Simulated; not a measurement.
Starting structure of a cell relaxation (symmetry kept):

```xyz
6
Lattice="6.1569 0.0000 0.0000 0.0000 2.8092 2.7574 0.0000 -2.8092 2.7574" Properties=species:S:1:pos:R:3 pbc="T T T"
Li    3.0784    0.0000    2.7665
Li    0.0000    0.0000    2.7665
H     1.5392   -2.3889    3.0788
H     4.6177    2.3889    3.0788
S     4.6177    1.4704    4.0647
S     1.5392   -1.4704    4.0647
```

The calculation used DFT r2SCAN, scalar-relativistic, plane waves, PAW.

Cutoff 500 eV; k points 4×6×6 on the computed 6-atom cell (Γ-centred); Gaussian smearing, width 0.02 eV; no spin polarisation.

Task: What does it relax to?

Result: The volume decreases by 0.19 Å³/atom to 15.71 Å³/atom, and the energy falls by 0.3 meV/atom. Final structure:
```xyz
6
Lattice="6.1114 0.0000 0.0000 0.0000 2.8002 2.7542 0.0000 -2.8002 2.7542" Properties=species:S:1:pos:R:3 pbc="T T T"
Li    3.0557    0.0000    2.7612
Li    0.0000    0.0000    2.7612
H     1.5278   -2.4051    3.0839
H     4.5835    2.4051    3.0839
S     4.5835    1.4740    4.0533
S     1.5278   -1.4740    4.0533
```

Cost: 1 run of about 1.1 core-minutes, on Arm Neoverse V1 (shared hosts).